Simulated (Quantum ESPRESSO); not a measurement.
Write the native input for Quantum ESPRESSO 7.5 that does the following.

- Task: band structure
- Functional: PBEsol
- Potentials or basis: GBRV 1.5 PBEsol
- Cutoff: 612 eV
- Density cutoff: 4898 eV
- k mesh: 7 × 7 × 7
- Occupations: fermi-dirac, width 0.05 eV
- Spin: no spin polarisation
- Mixing beta: 0.5
- Most SCF iterations: 120
- SCF threshold: 6e-10 Ry

CSO:

```
S O C
1.0
     2.60072   -3.62786    0.00000
     2.60072    3.62786    0.00000
    -0.93099    0.00000    4.14162
S O C
1 1 1
Cartesian
  0.6916 0.0000 4.1354
  3.6703 0.0000 1.8075
  2.7876 0.0000 1.0286
```

The cell comes from a database or a generator and needn't be the stable form of this composition.

The input as run:

pw.in

```
&CONTROL
  calculation = 'scf'
  prefix = 'pwscf'
  outdir = './tmp'
  pseudo_dir = './pseudo'
  tprnfor = .true.
  tstress = .true.
  disk_io = 'low'
/
&SYSTEM
  ibrav = 0
  celldm(1) = 8
  nat = 3
  ntyp = 3
  ecutwfc = 45
  ecutrho = 360
  nbnd = 14
  occupations = 'smearing'
  smearing = 'fd'
  degauss = 0.00367493
/
&ELECTRONS
  conv_thr = 6d-10
  electron_maxstep = 120
  mixing_beta = 0.5
/
ATOMIC_SPECIES
S     32.0600 s_pbesol_v1.4.uspp.F.UPF
O     15.9990 o_pbesol_v1.2.uspp.F.UPF
C     12.0110 c_pbesol_v1.2.uspp.F.UPF
CELL_PARAMETERS alat
  0.6143301209915  -0.8569579635264   0.0000000000000
  0.6143301209915   0.8569579635264   0.0000000000000
 -0.2199145155957   0.0000000000000   0.9783166476814
ATOMIC_POSITIONS crystal
S      0.3116820000    0.3116820000    0.9985050000
O      0.7837420000    0.7837420000    0.4364290000
C      0.5803870000    0.5803870000    0.2483450000
K_POINTS automatic
7 7 7 0 0 0
```

bands.in

```
&CONTROL
  calculation = 'bands'
  prefix = 'pwscf'
  outdir = './tmp'
  pseudo_dir = './pseudo'
  disk_io = 'low'
  verbosity = 'high'
/
&SYSTEM
  ibrav = 0
  celldm(1) = 8
  nat = 3
  ntyp = 3
  ecutwfc = 45
  ecutrho = 360
  nbnd = 14
  occupations = 'smearing'
  smearing = 'fd'
  degauss = 0.00367493
/
&ELECTRONS
  conv_thr = 1d-08
  electron_maxstep = 120
  mixing_beta = 0.5
  diago_full_acc = .true.
  startingwfc = 'random'
/
ATOMIC_SPECIES
S     32.0600 s_pbesol_v1.4.uspp.F.UPF
O     15.9990 o_pbesol_v1.2.uspp.F.UPF
C     12.0110 c_pbesol_v1.2.uspp.F.UPF
CELL_PARAMETERS alat
  0.6143301209915  -0.8569579635264   0.0000000000000
  0.6143301209915   0.8569579635264   0.0000000000000
 -0.2199145155957   0.0000000000000   0.9783166476814
ATOMIC_POSITIONS crystal
S      0.3116820000    0.3116820000    0.9985050000
O      0.7837420000    0.7837420000    0.4364290000
C      0.5803870000    0.5803870000    0.2483450000
K_POINTS crystal
60
 0.0000000000  0.0000000000  0.0000000000 1
 0.0540681092  0.0540681092 -0.0779987721 1
 0.1081362183  0.1081362183 -0.1559975443 1
 0.1622043275  0.1622043275 -0.2339963164 1
 0.2162724367  0.2162724367 -0.3119950885 1
 0.2703405458  0.2703405458 -0.3899938607 1
 0.3244086550  0.3244086550 -0.4679926328 1
 0.3784767642  0.3784767642 -0.5459914049 1
 0.4364218653  0.4364218653 -0.4772406493 1
 0.4235451762  0.4235451762 -0.3814074839 1
 0.4106684870  0.4106684870 -0.2855743184 1
 0.3977917979  0.3977917979 -0.1897411530 1
 0.3849151088  0.3849151088 -0.0939079876 1
 0.3720384196  0.3720384196  0.0019251778 1
 0.3591617305  0.3591617305  0.0977583432 1
 0.3462850413  0.3462850413  0.1935915086 1
 0.3334083522  0.3334083522  0.2894246740 1
 0.3205316631  0.3205316631  0.3852578394 1
 0.2564253305  0.2564253305  0.4082062715 1
 0.1923189978  0.1923189978  0.4311547036 1
 0.1282126652  0.1282126652  0.4541031358 1
 0.0641063326  0.0641063326  0.4770515679 1
 0.0000000000  0.0000000000  0.5000000000 1
 0.0833333333 -0.0833333333  0.5000000000 1
 0.1666666667 -0.1666666667  0.5000000000 1
 0.2500000000 -0.2500000000  0.5000000000 1
 0.3333333333 -0.3333333333  0.5000000000 1
 0.4166666667 -0.4166666667  0.5000000000 1
 0.5000000000 -0.5000000000  0.5000000000 1
 0.5635781347 -0.4364218653  0.4772406493 1
 0.6794683369 -0.3205316631 -0.3852578394 1
 0.6215232358 -0.3784767642 -0.4540085951 1
 0.5972185887 -0.4027814113 -0.3632068760 1
 0.5729139415 -0.4270860585 -0.2724051570 1
 0.5486092943 -0.4513907057 -0.1816034380 1
 0.5243046472 -0.4756953528 -0.0908017190 1
 0.5000000000 -0.5000000000  0.0000000000 1
 0.4285714286 -0.4285714286  0.0000000000 1
 0.3571428571 -0.3571428571  0.0000000000 1
 0.2857142857 -0.2857142857  0.0000000000 1
 0.2142857143 -0.2142857143  0.0000000000 1
 0.1428571429 -0.1428571429  0.0000000000 1
 0.0714285714 -0.0714285714  0.0000000000 1
 0.0000000000  0.0000000000  0.0000000000 1
 0.0555555556  0.0000000000 -0.0555555556 1
 0.1111111111  0.0000000000 -0.1111111111 1
 0.1666666667  0.0000000000 -0.1666666667 1
 0.2222222222  0.0000000000 -0.2222222222 1
 0.2777777778  0.0000000000 -0.2777777778 1
 0.3333333333  0.0000000000 -0.3333333333 1
 0.3888888889  0.0000000000 -0.3888888889 1
 0.4444444444  0.0000000000 -0.4444444444 1
 0.5000000000  0.0000000000 -0.5000000000 1
 0.5000000000  0.0000000000  0.0000000000 1
 0.4166666667  0.0000000000  0.0000000000 1
 0.3333333333  0.0000000000  0.0000000000 1
 0.2500000000  0.0000000000  0.0000000000 1
 0.1666666667  0.0000000000  0.0000000000 1
 0.0833333333  0.0000000000  0.0000000000 1
 0.0000000000  0.0000000000  0.0000000000 1
```

Potentials or basis: GBRV 1.5 PBEsol.

Launch:

```console
$ OMP_NUM_THREADS=1 mpirun -n 2 pw.x -nk 2 -in pw.in > pw.out
$ OMP_NUM_THREADS=1 mpirun -n 2 pw.x -nk 2 -in bands.in > bands.out
```

Results of the run:

| Quantity | Value |
| --- | --- |
| Pressure | -0.5 GPa |
| Largest force | 0.669 eV/Å |
| Band gap on the k mesh | 4.91 eV, indirect (least direct gap 4.98 eV) |
| Band gap along the path | 4.89 eV, indirect (least direct gap 4.98 eV) |

It took 38 s on 2 MPI ranks on Intel(R) Xeon(R) 6975P-C (Granite Rapids), with other jobs on the host, peak memory 0.42 GiB a rank.
